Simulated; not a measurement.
Input and command of a calculation (plane waves; scalar-relativistic PAW potentials unless the input names others):

```yaml
crystal:
  lattice:
    - [3.0950015869, 2.9e-09, 0.0]
    - [-1.547500796, 2.6803499976, 0.0]
    - [0.0, 0.0, 15.1865709599]
  atoms:
    - { symbol: Si, position: [0.3333333333, 0.6666666667, 0.832992701] }
    - { symbol: Si, position: [0.6666666667, 0.3333333333, 0.332992701] }
    - { symbol: Si, position: [0.6666666667, 0.3333333333, 0.6665012399] }
    - { symbol: Si, position: [0.3333333333, 0.6666666667, 0.1665012399] }
    - { symbol: Si, position: [0.0, 0.0, 0.4997230254] }
    - { symbol: Si, position: [0.0, 0.0, 0.9997230254] }
    - { symbol: C, position: [0.0, 0.0, 0.8743713553] }
    - { symbol: C, position: [0.0, 0.0, 0.3743713553] }
    - { symbol: C, position: [0.3333333333, 0.6666666667, 0.7079991939] }
    - { symbol: C, position: [0.6666666667, 0.3333333333, 0.2079991939] }
    - { symbol: C, position: [0.6666666667, 0.3333333333, 0.5415134845] }
    - { symbol: C, position: [0.3333333333, 0.6666666667, 0.0415134845] }
basis:
  ecutwfc: 420
kpoints:
  mp_grid: { grid: [12, 12, 2] }
hamiltonian:
  xc: pbe
scf:
  occupations: { method: gaussian, width: 0.02 }
  lower_state_search: standard
  mixing: { algorithm: broyden, beta: 0.05, ndim: 2 }
output:
  forces: true
  eigenvalues: true
  stress: true
```

```bash
dft run input.yaml --threads 8 --pin off --max-ram 20480MiB --backend cpu --events-out ev --progress --plain --runs-dir out
```

Abridged log:
```
Pseudopotentials: kind: paw
Pseudopotential: Si, paw, valence charge 4, recommended cutoff 420 eV (normal)
Pseudopotential: C, paw, valence charge 4, recommended cutoff 420 eV (normal)
Functional definition: PBE
Crystal: 12 atoms, lattice volume = 125.983 Å³
Basis set: ecut = 420 eV, 2451 PW (Γ), exchange–correlation on 48×48×216 points (8 copies of the dense FFT grid, shifted against one another)
Bands: 36, of which v1, the nominal top of the filled ones, is band 24 counted from 1 (23 counted from 0)
Symmetry: 12 space group operations
Space group: P63mc (ITA 186), of the structure as read, at distance tolerance 5.0e-5 Å
k-points: 38 of 288
Initial density: superposition of atomic densities (neutral atoms: chi_scale 0, normalization atom), corrected by the library's trained network
Initial wavefunctions: pseudopotential atomic-orbital guess
Functional: x = pbe(κ = 0.804, μ = 0.21951497), c = pbe(β = 0.06672455)
SCF iter   1: F=—  HF=-5322.969912 eV  |F-HF|=—  |Δ(HF+E_count)|=         —  Δρ=2.74e-3  dr2=1.02e-2  ethr=1.77e-3  ⟨swp⟩=6.8  Hψ=7124  notcnv=0  defer=21
SCF iter   2: F=—  HF=-5322.970455 eV  |F-HF|=—  |Δ(HF+E_count)|=   5.43e-4  Δρ=2.44e-3  dr2=7.95e-3  ethr=2.13e-5  ⟨swp⟩=1.9  Hψ=2146  notcnv=0  defer=177  κ⁻¹=1.0e0(r=1)
SCF iter   3: F=—  HF=-5322.969357 eV  |F-HF|=—  |Δ(HF+E_count)|=   1.10e-3  Δρ=1.22e-3  dr2=1.73e-3  ethr=1.66e-5  ⟨swp⟩=2.0  Hψ=2014  notcnv=0  defer=75  κ⁻¹=7.2e-3(r=2)
automatic band count: iteration 3 solves 33 bands in place of 36: the levels show a gap, and the empty bands left out lie too high to hold charge; the band table lists the bands solved (type scf.n_extra_bands for more)
SCF iter   4: F=—  HF=-5322.969311 eV  |F-HF|=—  |Δ(HF+E_count)|=   4.58e-5  Δρ=7.23e-4  dr2=3.96e-4  ethr=3.60e-6  ⟨swp⟩=2.9  Hψ=2187  notcnv=0  defer=75  κ⁻¹=1.2e-4(r=2)
SCF iter   5: F=—  HF=-5322.969574 eV  |F-HF|=—  |Δ(HF+E_count)|=   2.63e-4  Δρ=1.16e-4  dr2=1.41e-5  ethr=8.26e-7  ⟨swp⟩=2.9  Hψ=2244  notcnv=0  defer=75  κ⁻¹=2.2e-1(r=2)
SCF iter   6: F=—  HF=-5322.969579 eV  |F-HF|=—  |Δ(HF+E_count)|=   4.87e-6  Δρ=9.83e-5  dr2=5.95e-6  ethr=2.94e-8  ⟨swp⟩=2.5  Hψ=2066  notcnv=0  defer=75  κ⁻¹=8.9e-3(r=2)
SCF iter   7: F=—  HF=-5322.969580 eV  |F-HF|=—  |Δ(HF+E_count)|=   5.78e-7  Δρ=9.40e-5  dr2=5.41e-6  ethr=1.24e-8  ⟨swp⟩=1.0  Hψ=1105  notcnv=0  defer=75  κ⁻¹=4.2e-3(r=2)
SCF iter   8: F=—  HF=-5322.969584 eV  |F-HF|=—  |Δ(HF+E_count)|=   4.20e-6  Δρ=5.57e-5  dr2=3.12e-6  ethr=1.13e-8  ⟨swp⟩=2.1  Hψ=1943  notcnv=0  defer=75  κ⁻¹=3.6e-3(r=2)
   ...
SCF iter  14: F=—  HF=-5322.969585 eV  |F-HF|=—  |Δ(HF+E_count)|=   1.39e-7  Δρ=4.16e-5  dr2=1.02e-6  ethr=2.34e-9  ⟨swp⟩=1.0  Hψ=1105  notcnv=0  defer=75  κ⁻¹=9.9e-3(r=2)
SCF iter  15: F=—  HF=-5322.969586 eV  |F-HF|=—  |Δ(HF+E_count)|=   9.98e-7  Δρ=2.26e-5  dr2=5.18e-7  ethr=2.12e-9  ⟨swp⟩=2.1  Hψ=1996  notcnv=0  defer=75  κ⁻¹=1.2e-2(r=2)
SCF iter  16: F=—  HF=-5322.969586 eV  |F-HF|=—  |Δ(HF+E_count)|=   7.18e-8  Δρ=1.97e-5  dr2=4.53e-7  ethr=1.08e-9  ⟨swp⟩=1.0  Hψ=1105  notcnv=0  defer=75  κ⁻¹=9.8e-3(r=2)
SCF iter  17: F=—  HF=-5322.969586 eV  |F-HF|=—  |Δ(HF+E_count)|=   1.47e-8  Δρ=1.27e-5  dr2=2.41e-7  ethr=9.44e-10  ⟨swp⟩=2.0  Hψ=2017  notcnv=0  defer=75  κ⁻¹=1.9e-2(r=2)
SCF iter  18: F=—  HF=-5322.969586 eV  |F-HF|=—  |Δ(HF+E_count)|=   3.12e-9  Δρ=1.24e-5  dr2=2.23e-7  ethr=5.02e-10  ⟨swp⟩=1.0  Hψ=1105  notcnv=0  defer=75  κ⁻¹=3.7e-3(r=2)
SCF iter  19: F=—  HF=-5322.969586 eV  |F-HF|=—  |Δ(HF+E_count)|=   4.38e-8  Δρ=1.07e-5  dr2=1.16e-7  ethr=4.64e-10  ⟨swp⟩=2.4  Hψ=2007  notcnv=0  defer=75  κ⁻¹=9.0e-3(r=2)
SCF iter  20: F=—  HF=-5322.969586 eV  |F-HF|=—  |Δ(HF+E_count)|=   5.58e-9  Δρ=1.05e-5  dr2=1.06e-7  ethr=2.08e-10  ⟨swp⟩=8.6  Hψ=4061  notcnv=0  κ⁻¹=4.3e-3(r=2)
SCF iter  21: F=-5322.969586 eV  HF=-5322.969586 eV  |F-HF|=5.14e-8  |Δ(HF+E_count)|=   4.51e-8  Δρ=9.46e-6  dr2=5.60e-8  ethr=2.08e-10  ⟨swp⟩=4.0  Hψ=3791  notcnv=0
SCF 1 converged in 21 iterations: F = -5322.969586 eV  dr2 = 5.60e-8
SCF converged after 21 iterations
Stability not checked: this state was not tested for a lower state beside it, because the mixer in use, unlike msr1, does not test its closes by its own steps (another_mixer; see scf.mixing.algorithm and scf.lower_state_search)
Free energy (F): -5322.969586 eV
Harris-Foulkes:  -5322.969586 eV  (|F-HF|=5.14e-8)
Internal energy: -5322.969586 eV  (E = F + TS)
E sigma→0 (E₀):  -5322.969586 eV
Fermi energy:    10.356685 eV
--- Forces (eV/Å), atoms counted from 1 ---
  atom   1  Si     0.00000000     0.00000000     0.00003919
  atom   2  Si     0.00000000     0.00000000     0.00003919
  atom   3  Si     0.00000000     0.00000000     0.00011049
  atom   4  Si     0.00000000     0.00000000     0.00011049
  atom   5  Si     0.00000000     0.00000000     0.00004844
  atom   6  Si     0.00000000     0.00000000     0.00004844
  atom   7  C      0.00000000     0.00000000    -0.00014047
  atom   8  C      0.00000000     0.00000000    -0.00014047
  atom   9  C      0.00000000     0.00000000    -0.00006980
  atom  10  C      0.00000000     0.00000000    -0.00006980
  atom  11  C      0.00000000     0.00000000    -0.00011389
  atom  12  C      0.00000000     0.00000000    -0.00011389
--- Stress (GPa, compression-positive) ---
        0.000589       0.000000       0.000000
        0.000000       0.000589       0.000000
        0.000000       0.000000       0.001591
  P = ⅓ Tr σ = 0.0009 GPa (0.009 kbar)
```

Apart from outputs, empty bands and the relaxation, which only the reference makes, the input differs from a reference run on usual settings in scf.lower_state_search: not typed → "standard"; scf.mixing.algorithm: not typed → "broyden"; scf.mixing.beta: not typed → 0.05; scf.mixing.ndim: not typed → 2. The reference, at the same geometry, ended its own course with pressure 0.00 GPa, largest force 0.000 eV/Å, gap on the mesh 2.03 eV. This run converged in 21 SCF iterations with an energy at zero smearing within 0.01 meV/atom of the reference's, pressure 0.00 GPa, largest force 0.000 eV/Å, gap on the mesh 2.03 eV.

It took 10 s on 8 threads of AMD EPYC (Zen 3), with other jobs on the host, peak memory 0.58 GiB.